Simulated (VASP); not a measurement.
# ScAl (Pm-3m) in VASP: further runs

The runs below take ScAl through single point, with PBEsol.

Program: VASP 6.6.1. These are calculated values, not measurements. Logs are shortened: lines on timing, memory, paths and dates and some standing lists are left out, and cuts for length are marked.

**1. The structure**

Symmetry: Pm-3m, No. 221, cubic system. Conventional cell: a = 3.370 Å, b = 3.370 Å, c = 3.370 Å, α = 90.00°, β = 90.00°, γ = 90.00°. Around Sc (site symmetry m-3m) lie 8 Al at 2.92 Å. Al (site symmetry m-3m) is surrounded by 8 Sc at 2.92 Å.

The cell comes from a database or a generator and needn't be the stable form of this composition.

**2. Single point, PBEsol**

File INCAR:

```
SYSTEM = ScAl
PREC     = Accurate       ! precision mode
ENCUT    = 450            ! plane-wave cutoff, eV
EDIFF    = 1E-6           ! SCF threshold, eV
ISMEAR   = 1              ! smearing method
SIGMA    = 0.1            ! smearing width, eV
LREAL    = .False.        ! projectors in reciprocal space
LASPH    = .True.         ! aspherical terms in the spheres
NELM     = 100            ! most SCF steps
ALGO     = Normal         ! electronic algorithm
ISIF     = 2              ! what is computed and relaxed
LWAVE    = .False.        ! write WAVECAR
LCHARG   = .False.        ! write CHGCAR
GGA      = PS             ! functional
ADDGRID  = .False.
```

File KPOINTS:

```
Automatic mesh
0
Gamma
  7 7 7
  0 0 0
```

File POSCAR:

```
ScAl
1.0
    3.3703489700      0.0000000000      0.0000000000
    0.0000000000      3.3703489700      0.0000000000
    0.0000000000      0.0000000000      3.3703489700
Sc Al
1 1
Direct
    0.5000000000      0.5000000000      0.5000000000
    0.0000000000      0.0000000000      0.0000000000
```

Potentials or basis: VASP PAW PBE potentials, release 64 (Sc_sv, Al).

Run with:

```bash
cat potpaw_PBE.64/Sc_sv/POTCAR potpaw_PBE.64/Al/POTCAR > POTCAR
mpirun -np 1 vasp_std > vasp.out
```

OUTCAR:

```text
SYSTEM = ScAl
   PREC = Accurate
   ENCUT = 450
   EDIFF = 1E-6
   ISMEAR = 1
   LREAL = .False.
   LASPH = .True.
   NELM = 100
   ISIF = 2
   GGA = PS

 Found     20 irreducible k-points:

 Following reciprocal coordinates:
            Coordinates               Weight
  0.000000  0.000000  0.000000      1.000000
  0.142857  0.000000  0.000000      6.000000
  0.285714  0.000000  0.000000      6.000000
  0.428571  0.000000  0.000000      6.000000
  0.142857  0.142857  0.000000     12.000000
  0.285714  0.142857  0.000000     24.000000
   k-points           NKPTS =     20   k-points in BZ     NKDIM =     20   number of bands    NBANDS=     11
   number of dos      NEDOS =    301   number of ions     NIONS =      2
   total plane-waves  NPLWV =  13824
   dimension x,y,z NGX =    24 NGY =   24 NGZ =   24
   dimension x,y,z NGXF=    48 NGYF=   48 NGZF=   48
   ions per type =               1   1
   NGX,Y,Z   is equivalent  to a cutoff of  11.84, 11.84, 11.84 a.u.
   NGXF,Y,Z  is equivalent  to a cutoff of  23.68, 23.68, 23.68 a.u.
 SYSTEM =  ScAl
   PREC   = accura    normal or accurate (medium, high low for compatibility)
   ISTART =      0    job   : 0-new  1-cont  2-samecut
   ICHARG =      2    charge: 1-file 2-atom 10-const
   ISPIN  =      1    spin polarized calculation?
   LNONCOLLINEAR =      F non collinear calculations
   LSORBIT =      F    spin-orbit coupling
   LASPH  =      T    aspherical Exc in radial PAW
   ENCUT  =  450.0 eV  33.07 Ry    5.75 a.u.   5.83  5.83  5.83*2*pi/ulx,y,z
   NELM   =    100;   NELMIN=  2; NELMDL= -5     # of ELM steps
   EDIFF  = 0.1E-05   stopping-criterion for ELM
   LREAL  =      F    real-space projection
   EDIFFG = 0.1E-04   stopping-criterion for IOM
   NSW    =      0    number of steps for IOM
   IBRION =     -1    ionic relax: 0-MD 1-quasi-New 2-CG
   NFREE  =      0    steps in history (QN), initial steepest desc. (CG)
   ISIF   =      2    stress and relaxation
   ISYM   =      2    0-nonsym 1-usesym 2-fastsym
   POTIM  = 0.5000    time-step for ionic-motion
   TEBEG  =    0.0;   TEEND  =   0.0 temperature during run
   PSTRESS=    0.0 pullay stress
   NELECT =      14.0000    total number of electrons
   NUPDOWN=      -1.0000    fix difference up-down
   EMIN   =  10.00;   EMAX   =-10.00  energy-range for DOS
   EFERMI =   0.00;   METHOD = LEGACY
   ISMEAR =     1;   SIGMA  =   0.10  broadening in eV -4-tet -1-fermi 0-gaus
   EFERMI_NEDOS =   21; number of points for ismear=-14 and -15
   IALGO  =     38    algorithm
   IMIX   =      4    mixing-type and parameters
     AMIX     =   0.40;   BMIX     =  1.00
     AMIX_MAG =   1.60;   BMIX_MAG =  1.00
  volume/ion in A,a.u.               =      19.14       129.18
  Fermi-wavevector in a.u.,A,eV,Ry     =   1.170692  2.212287 18.647052  1.370520
  Thomas-Fermi vector in A             =   2.307147
   LORBIT       =      0    0 simple, 1 ext, 2 COOP (PROOUT), +10 PAW based schemes
   GGA     = PS    functional components
   LHFCALC =     F    Hartree Fock is set to
   AEXX    =    0.0000 exact exchange contribution
   IVDW    =     0    specifies the selected vdW correction
   LEPSILON=     F    determine dielectric tensor
   LRPA    =     F    only Hartree local field effects (RPA)
 non-spin polarized calculation
 Methfessel and Paxton  Order N= 1 SIGMA  =   0.10
  energy-cutoff  :      450.00
  volume of cell :       38.28
 maximum number of plane-waves:       858
 NGX is ok and might be reduce to    24
   NGX = 11   NGY = 11   NGZ = 11

 number of electron      13.9999999 magnetization

 Free energy of the ion-electron system (eV)
  ---------------------------------------------------
  ext. energy  EPLUGINS =         0.00000000
  ---------------------------------------------------
  free energy    TOTEN  =       -11.60918540 eV

  energy without entropy =      -11.60830319  energy(sigma->0) =      -11.60889133

 E-fermi :   5.9393     XC(G=0): -10.4082

 val. band max:        5.9131159388   @ k =   0.4286   0.4286   0.1429
 cond. band min:       6.0118357683   @ k =   0.4286   0.1429   0.0000
 fundamental gap:      0.0987198295
 Fermi energy:         5.9392684507

 k-point     1 :       0.0000    0.0000    0.0000
  band No.  band energies     occupation
      1     -43.2460      2.00000
      2     -21.9217      2.00000
      3     -21.9217      2.00000
      4     -21.9217      2.00000
      5      -2.4924      2.00000
      6       5.3016      2.00000
      7       5.3016      2.00000
      8       8.6875      0.00000
      9       8.6875      0.00000
     10       8.6875      0.00000
     11       9.7016      0.00000

 k-point     2 :       0.1429    0.0000    0.0000
  band No.  band energies     occupation
      1     -43.2432      2.00000
      2     -21.9565      2.00000
      3     -21.9186      2.00000
      4     -21.9186      2.00000
      5      -2.2018      2.00000
      6       4.9627      2.00000
      7       5.4468      2.00000
      8       7.9917      0.00000
      9       7.9917      0.00000
     10       8.7295      0.00000
     11       9.1033      0.00000

 k-point     3 :       0.2857    0.0000    0.0000
  band No.  band energies     occupation
      1     -43.2369      2.00000
      2     -22.0339      2.00000
      3     -21.9117      2.00000
      4     -21.9117      2.00000
      5      -1.3657      2.00000
      6       3.6462      2.00000
      7       5.8179      2.07088
      8       7.2264     -0.00000
      9       7.2264     -0.00000
     10       8.8262      0.00000
     11       9.0652      0.00000

 k-point     4 :       0.4286    0.0000    0.0000
  band No.  band energies     occupation
      1     -43.2318      2.00000
      2     -22.0950      2.00000
      3     -21.9061      2.00000
      4     -21.9061      2.00000
      5      -0.1270      2.00000
      6       1.9107      2.00000
      7       6.1803     -0.00342
      8       6.8058     -0.00000
      9       6.8058     -0.00000
     10       8.9065      0.00000
     11       9.6657      0.00000

 k-point     5 :       0.1429    0.1429    0.0000
  band No.  band energies     occupation
      1     -43.2405      2.00000
      2     -21.9550      2.00000
      3     -21.9511      2.00000
      4     -21.9156      2.00000
      5      -1.9199      2.00000
      6       5.0204      2.00000
      7       5.2486      2.00000
      8       7.3358     -0.00000
      9       7.8488     -0.00000
     10       8.4472      0.00000
     11       9.5976      0.00000

 k-point     6 :       0.2857    0.1429    0.0000
  band No.  band energies     occupation
      1     -43.2342      2.00000
      2     -22.0296      2.00000
      3     -21.9451      2.00000
      4     -21.9087      2.00000
      5      -1.1121      2.00000
      6       3.8303      2.00000
      7       5.5329      2.00000
      8       6.8750     -0.00000
      9       7.3059     -0.00000
     10       8.4488      0.00000
     11       9.3363      0.00000

 [... further k-points ...]

------------------------ aborting loop because EDIFF is reached ----------------------------------------

  FORCE on cell =-STRESS in cart. coord.  units (eV):
  Direction    XX          YY          ZZ          XY          YZ          ZX
  --------------------------------------------------------------------------------------
  -------------------------------------------------------------------------------------
  Total       -0.4037370     -0.4037370     -0.4037370      0.0000000      0.0000000     -0.0000000
  in kB      -16.8960259    -16.8960259    -16.8960259      0.0000000      0.0000000     -0.0000000
  external PRESSURE =     -16.8960259 kB  Pullay stress =       0.0000000 kB

 VOLUME and BASIS-vectors are now :
 -----------------------------------------------------------------------------
  energy-cutoff  :      450.00
  volume of cell :       38.28
      direct lattice vectors                 reciprocal lattice vectors
     3.370348970  0.000000000  0.000000000     0.296705181  0.000000000  0.000000000
     0.000000000  3.370348970  0.000000000     0.000000000  0.296705181  0.000000000
     0.000000000  0.000000000  3.370348970     0.000000000  0.000000000  0.296705181

 POSITION                                       TOTAL-FORCE (eV/Angst)
 -----------------------------------------------------------------------------------
      1.68517      1.68517      1.68517         0.000000      0.000000      0.000000
      0.00000      0.00000      0.00000         0.000000      0.000000      0.000000
 -----------------------------------------------------------------------------------
    total drift:                                0.000000     -0.000000     -0.000000

  FREE ENERGIE OF THE ION-ELECTRON SYSTEM (eV)
  ---------------------------------------------------
  free  energy   TOTEN  =       -11.6091853955 eV

  energy  without entropy=      -11.6083031880  energy(sigma->0) =      -11.60889133
```

Run time: 3.6 s. Hardware: 1 thread of Intel Xeon Platinum 8488C (Sapphire Rapids), shared host; peak memory 0.13 GiB.

These settings aren't checked as converged: the numbers below hold their error.

Results:

| Property | Result |
| --- | --- |
| Free energy | -11.6092 eV |
| Pressure | -1.7 GPa |
| Band gap on the k mesh | none (metal or under the smearing width) |

Caveat: the PAW data sets were made with another functional, which shifts forces and pressure a little.

**3. Single point, PBEsol**

Edit INCAR of step 2 so:

```diff
@@ -5,3 +5,3 @@
 ISMEAR   = 1              ! smearing method
-SIGMA    = 0.1            ! smearing width, eV
+SIGMA    = 0.05           ! smearing width, eV
 LREAL    = .False.        ! projectors in reciprocal space
```

KPOINTS is that of step 2.

POSCAR is that of step 2.

Potentials or basis: VASP PAW PBE potentials, release 64 (Sc_sv, Al).

Run with:

```bash
cat potpaw_PBE.64/Sc_sv/POTCAR potpaw_PBE.64/Al/POTCAR > POTCAR
mpirun -np 1 vasp_std > vasp.out
```

It took 3.6 s on 1 thread of Intel Xeon Platinum 8488C (Sapphire Rapids), shared host; peak memory 0.14 GiB.

The run converged, but some of its settings lie outside the range that counts as converged, so its numbers aren't taken as properties of the crystal.

Results:

```yaml
Free_energy: -11.6089 eV
Pressure: -1.7 GPa
Band_gap_on_the_k_mesh: none (metal or under the smearing width)
```

Caveat: the PAW data sets were made with another functional, which shifts forces and pressure a little.

**4. Single point, PBEsol**

Edit INCAR of step 3 so:

```diff
@@ -5,3 +5,3 @@
 ISMEAR   = 1              ! smearing method
-SIGMA    = 0.05           ! smearing width, eV
+SIGMA    = 0.02           ! smearing width, eV
 LREAL    = .False.        ! projectors in reciprocal space
```

KPOINTS is that of step 3.

POSCAR is that of step 3.

Potentials or basis: VASP PAW PBE potentials, release 64 (Sc_sv, Al).

Run with:

```bash
cat potpaw_PBE.64/Sc_sv/POTCAR potpaw_PBE.64/Al/POTCAR > POTCAR
mpirun -np 1 vasp_std > vasp.out
```

OUTCAR:

```text
SYSTEM = ScAl
   PREC = Accurate
   ENCUT = 450
   EDIFF = 1E-6
   ISMEAR = 1
   LREAL = .False.
   LASPH = .True.
   NELM = 100
   ISIF = 2
   GGA = PS

 Found     20 irreducible k-points:

 Following reciprocal coordinates:
            Coordinates               Weight
  0.000000  0.000000  0.000000      1.000000
  0.142857  0.000000  0.000000      6.000000
  0.285714  0.000000  0.000000      6.000000
  0.428571  0.000000  0.000000      6.000000
  0.142857  0.142857  0.000000     12.000000
  0.285714  0.142857  0.000000     24.000000
   k-points           NKPTS =     20   k-points in BZ     NKDIM =     20   number of bands    NBANDS=     11
   number of dos      NEDOS =    301   number of ions     NIONS =      2
   total plane-waves  NPLWV =  13824
   dimension x,y,z NGX =    24 NGY =   24 NGZ =   24
   dimension x,y,z NGXF=    48 NGYF=   48 NGZF=   48
   ions per type =               1   1
   NGX,Y,Z   is equivalent  to a cutoff of  11.84, 11.84, 11.84 a.u.
   NGXF,Y,Z  is equivalent  to a cutoff of  23.68, 23.68, 23.68 a.u.
 SYSTEM =  ScAl
   PREC   = accura    normal or accurate (medium, high low for compatibility)
   ISTART =      0    job   : 0-new  1-cont  2-samecut
   ICHARG =      2    charge: 1-file 2-atom 10-const
   ISPIN  =      1    spin polarized calculation?
   LNONCOLLINEAR =      F non collinear calculations
   LSORBIT =      F    spin-orbit coupling
   LASPH  =      T    aspherical Exc in radial PAW
[... 69 lines left out ...]
      9       8.6864      0.00000
     10       8.6864      0.00000
     11       9.7015      0.00000
[... 57 lines left out ...]
 k-point     6 :       0.2857    0.1429    0.0000
  band No.  band energies     occupation
      1     -43.2358      2.00000
      2     -22.0311      2.00000
      3     -21.9467      2.00000
      4     -21.9102      2.00000
      5      -1.1121      2.00000
      6       3.8301      2.00000
      7       5.5324      2.00000
      8       6.8743      0.00000
      9       7.3051      0.00000
     10       8.4478      0.00000
     11       9.3355      0.00000

 [... further k-points ...]

------------------------ aborting loop because EDIFF is reached ----------------------------------------

  FORCE on cell =-STRESS in cart. coord.  units (eV):
  Direction    XX          YY          ZZ          XY          YZ          ZX
  --------------------------------------------------------------------------------------
  -------------------------------------------------------------------------------------
  Total       -0.3989959     -0.3989959     -0.3989959      0.0000000      0.0000000      0.0000000
  in kB      -16.6976148    -16.6976148    -16.6976148      0.0000000      0.0000000      0.0000000
  external PRESSURE =     -16.6976148 kB  Pullay stress =       0.0000000 kB

 VOLUME and BASIS-vectors are now :
 -----------------------------------------------------------------------------
  energy-cutoff  :      450.00
  volume of cell :       38.28
      direct lattice vectors                 reciprocal lattice vectors
     3.370348970  0.000000000  0.000000000     0.296705181  0.000000000  0.000000000
     0.000000000  3.370348970  0.000000000     0.000000000  0.296705181  0.000000000
     0.000000000  0.000000000  3.370348970     0.000000000  0.000000000  0.296705181

 POSITION                                       TOTAL-FORCE (eV/Angst)
 -----------------------------------------------------------------------------------
      1.68517      1.68517      1.68517         0.000000      0.000000      0.000000
      0.00000      0.00000      0.00000         0.000000      0.000000      0.000000
 -----------------------------------------------------------------------------------
    total drift:                                0.000000     -0.000000     -0.000000

  FREE ENERGIE OF THE ION-ELECTRON SYSTEM (eV)
  ---------------------------------------------------
  free  energy   TOTEN  =       -11.6085316417 eV

  energy  without entropy=      -11.6082429320  energy(sigma->0) =      -11.60843541
```

stdout:

```text
POSCAR found type information on POSCAR ScAl
 POSCAR found :  2 types and       2 ions
 scaLAPACK will be used
 -----------------------------------------------------------------------------
|                                                                             |
|                                                                             |
|     You enforced a specific xc type in the INCAR file but a different       |
|     I HOPE YOU KNOW WHAT YOU ARE DOING!                                     |
|                                                                             |
 -----------------------------------------------------------------------------

 LDA part: xc-table for (Slater+PW92), standard interpolation
 POSCAR, INCAR and KPOINTS ok, starting setup
 FFT: planning ... GRIDC
 FFT: planning ... GRID_SOFT
 FFT: planning ... GRID
 WAVECAR not read
 entering main loop
```

Wall time 3.4 s (1 thread of Intel Xeon Platinum 8488C (Sapphire Rapids), shared host); peak memory 0.13 GiB.

The run converged, but some of its settings lie outside the range that counts as converged, so its numbers aren't taken as properties of the crystal.

What came out:

* Free energy: -11.6085 eV
* Pressure: -1.7 GPa
* Band gap on the k mesh: none (metal or under the smearing width)

Caveat: the PAW data sets were made with another functional, which shifts forces and pressure a little.

**5. Single point, PBEsol**

Edit INCAR of step 4 so:

```diff
@@ -1,3 +1,3 @@
 SYSTEM = ScAl
-PREC     = Accurate       ! precision mode
+PREC     = Low            ! precision mode
 ENCUT    = 450            ! plane-wave cutoff, eV
@@ -5,3 +5,3 @@
 ISMEAR   = 1              ! smearing method
-SIGMA    = 0.02           ! smearing width, eV
+SIGMA    = 0.2            ! smearing width, eV
 LREAL    = .False.        ! projectors in reciprocal space
```

KPOINTS is that of step 4.

POSCAR is that of step 4.

Run with:

```bash
cat potpaw_PBE.64/Sc_sv/POTCAR potpaw_PBE.64/Al/POTCAR > POTCAR
mpirun -np 1 vasp_std > vasp.out
```

Wall time 3 s (1 thread of Intel Xeon Platinum 8488C (Sapphire Rapids), shared host); peak memory 0.11 GiB.

These settings aren't checked as converged: the numbers below hold their error.

Results:

| Quantity | Value |
| --- | --- |
| Free energy | -11.6093 eV |
| Pressure | -1.7 GPa |
| Band gap on the k mesh | none (metal or under the smearing width) |

Caveat: the PAW data sets were made with another functional, which shifts forces and pressure a little.

**6. The reference run**

An earlier run on the cell as given: functional PBE; potentials or basis VASP PAW PBE potentials, release 64 (Sc_sv, Al); cutoff 520 eV; k mesh 8 × 8 × 8; occupations fermi-dirac, width 0.05 eV; no spin polarisation.

- Pressure: 0.7 GPa
- Band gap on the k mesh: none (metal or under the smearing width)
